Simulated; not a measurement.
AgCl (Chlorargyrite): the effect of functional

The system is AgCl (Chlorargyrite).

```
Ag Cl
1.0
     0.00000    2.73500    2.73500
     2.73500    0.00000    2.73500
     2.73500    2.73500    0.00000
Ag Cl
1 1
Direct
  0.00000 0.00000 0.00000
  0.50000 0.50000 0.50000
```

Alike in all runs:

```yaml
Program: an electronic-structure code
Task: band structure
Potentials_or_basis: all-electron LAPW, scalar-relativistic
Cutoff: 217 eV (chosen from the basis error)
Basis_error_allowed: 0.001 eV/atom
k_mesh: 8 × 8 × 8
Occupations: fermi-dirac, width 0.05 eV
Spin: no spin polarisation
```

One run gave: gap on the mesh 1.48 eV; pressure 2.3 GPa. Which functional did it use?
A. LDA
B. PBEsol
C. r2SCAN

C.

```csv
functional,gap on the mesh (eV),pressure (GPa)
PBEsol,0.73,-0.7
LDA,0.61,-3.8
r2SCAN,1.48,2.3
```

Cost: 3 timed runs behind this (inputs of 2 atoms) needed 7.2 to 9.9 s of wall time each, on one thread of Arm Neoverse V2. The hosts were shared, so the times are rough. The program was a development build.
